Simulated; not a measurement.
**Convergence test, C**

Computed with DFT PBE, scalar-relativistic, plane waves, PAW.

```
C
1.0
     1.22805   -2.12706    0.00000
     1.22805    2.12706    0.00000
     0.00000    0.00000    7.17327
C
4
Direct
  0.08338 0.91662 0.75314
  0.58338 0.41662 0.24686
  0.91662 0.08338 0.24686
  0.41662 0.58338 0.75314
```

| Item | Value |
| --- | --- |
| plane-wave cutoff | 420 eV |
| occupation rule | Gaussian smearing, 0.1 eV |
| spin treatment | unpolarised |

The atoms are held and the k-point mesh is swept. Energies are extrapolated to zero smearing and count from the reference run, 30×30×8. The cell isn't necessarily relaxed at this level. The meshes are Γ-centred. Pressure is positive in compression.

Times are rough; the reference took 28 s on 1 thread of Arm Neoverse V1, with other jobs on the host, peak memory 0.71 GiB.

Q: Tried: 1×1×1, 3×3×1, 6×6×1, 6×6×2, 12×12×4, 18×18×6, 24×24×8, 30×30×8. From which k-point mesh on does the energy per atom stay within 100, 10 and 1 meV of the reference?

A: 6×6×1 for 100 meV, 12×12×4 for 10 meV, 18×18×6 for 1 meV. The reference itself isn't shown to be converged. At 12×12×4, where the energy is within 10 meV, force components already agree to within 0.002 eV/Å, where the largest force is 0.027 eV/Å.

```tsv
mesh	ΔE (meV/atom)	P (GPa)	largest change of a force component (eV/Å)	gap on mesh (eV)	irreducible points	wall time (s)
1×1×1	3483	28.08	0.015	5.832	1	0.31
3×3×1	244	5.48	0.062	0.299	4	0.4
6×6×1	29.9	4.38	0.010	0.297	13	0.57
6×6×2	21.2	3.97	0.010	0.024	26	0.88
12×12×4	1.70	3.75	0.002	0.024	129	3.3
18×18×6	0.29	3.75	0.000	0.024	364	12
24×24×8	0.05	3.75	0.000	0.024	785	19
30×30×8	0.00	3.75	0.000	0.024	1205	28
```

This form isn't the element's structure at ambient conditions.